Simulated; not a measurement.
What a change of settings does to a run on PtPb

The geometry is COD entry 1522617, unchecked; take it as a test cell. It is an old determination, and later ones may differ.

First run: DFT, PBE, all-electron PAW with datasets made for the crystal, scalar-relativistic.

Command: `dft run input.yaml --threads 1 --pin off --max-ram 3072MiB --backend cpu --events-out ev --progress --plain --runs-dir out` The run took about 46 s on 1 thread of a shared machine.

```yaml
crystal:
  lattice:
    - [4.2500008807, 0.0, 0.0]
    - [-2.1250004404, 3.6806087288, 0.0]
    - [0.0, 0.0, 5.456]
  atoms:
    - { symbol: Pt, position: [0.3333333333, 0.6666666667, 0.25] }
    - { symbol: Pt, position: [0.6666666667, 0.3333333333, 0.75] }
    - { symbol: Pb, position: [0.0, 0.0, 0.0] }
    - { symbol: Pb, position: [0.0, 0.0, 0.5] }
kpoints:
  mp_grid: { grid: [10, 10, 7] }
  band_path:
    path:
      - [0.0, 0.0, 0.0]
      - [0.5, 0.0, 0.0]
      - [0.3333333333, 0.3333333333, 0.0]
      - [0.0, 0.0, 0.0]
      - [0.0, 0.0, 0.5]
      - [0.5, 0.0, 0.5]
      - [0.3333333333, 0.3333333333, 0.5]
      - [0.0, 0.0, 0.5]
      - [0.5, 0.0, 0.5]
    npoints: 8
scf:
  occupations: { method: fermi_dirac, width: 0.05 }
hamiltonian:
  xc: pbe
  pseudopotentials: { kind: all_electron, datasets: crystal }
output:
  forces: true
  stress: true
  eigenvalues: true
  efg: { contact_densities: true }
```

Result: converged; pressure 15.69 GPa; no gap on the k mesh; 11 SCF iterations.

No spin–orbit coupling, which matters for the heavy atoms here.

The input is then changed:

```diff
@@ -10,5 +10,5 @@
     - { symbol: Pb, position: [0.0, 0.0, 0.5] }
 kpoints:
-  mp_grid: { grid: [10, 10, 7] }
+  mp_grid: { grid: [3, 3, 2] }
   band_path:
     path:
```

Question: Predict the outcome of the changed run.

Answer: It converged; energy at zero smearing -108.4 meV/atom from the first run; pressure 15.55 GPa; no gap on the k mesh; 9 SCF iterations.
